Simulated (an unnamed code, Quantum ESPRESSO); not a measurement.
**MnRh: changing the pressure**

The cell as given:

It takes space group Pm-3m (No. 221, cubic). The conventional cell has a = 3.044 Å, b = 3.044 Å, c = 3.044 Å, α = 90.00°, β = 90.00°, γ = 90.00°. Rh (site symmetry m-3m) is surrounded by 8 Mn at 2.64 Å. Mn (site symmetry m-3m) is surrounded by 8 Rh at 2.64 Å.

Kept alike: task relaxation of cell and atoms; functional PBEsol; k mesh 9 × 9 × 9; occupations fermi-dirac, width 0.05 eV; collinear spin, ferromagnetic start. Program: Quantum ESPRESSO, GBRV 1.5 PBEsol, cutoff 707 eV. The mesh is that of the run's cell of 2 atoms. No spin-orbit coupling.

| run | volume (Å³/atom) | largest site moment (μB) |
| --- | --- | --- |
| A | 13.058 | 3.33 |
| B | 12.324 | 3.19 |
| C | 13.233 | 3.36 |
| D | 13.356 | 3.38 |
| E | 12.783 | 3.28 |

The relaxations keep at least the cell's symmetry (Pm-3m). For a metal such a mesh leaves the last digits unconverged. Runs of this series that gave no sound value for these columns are left out. The runs follow the start's structure, whether or not it is the stable one at these pressures. P is the pressure aimed at, which the runs meet within some hundredths to tenths of a GPa. The runs hold the magnetic state that their start led to, which needn't be the lowest. Site moments count inside each atom's sphere or projector.

Task: The runs differ in the pressure alone: 0; 2; 5; 10; 20 GPa. Which run is which?

Result: Run A is 5 GPa; run B is 20 GPa; run C is 2 GPa; run D is 0 GPa; run E is 10 GPa. The volume falls from 13.356 to 12.324 Å³/atom between 0 and 20 GPa. The volume falls ever more slowly, since the solid stiffens under load. At the pressures aimed at, which the runs meet within some tenths of a GPa, the step from 0 to 5 GPa gives a mean bulk modulus near 222 GPa, the last step 273 GPa. A twin series (unnamed code, all-electron LAPW, scalar-relativistic) moves it by -1.0329 between 0 and 20, against -1.0320 Å³/atom here. The largest site moment falls from 3.38 to 3.19 μB between 0 and 20 GPa. A twin series (unnamed code, all-electron LAPW, scalar-relativistic) moves it by -0.177 between 0 and 20, against -0.184 μB here.

Wall time of the runs with 2 atoms in the input: PBEsol cell relaxation in the unnamed code (2 runs), 42 to 45 s each on 2 threads of Arm Neoverse V2. The hosts were shared, and the unnamed code was a development build. Quantum ESPRESSO was version 7.5.
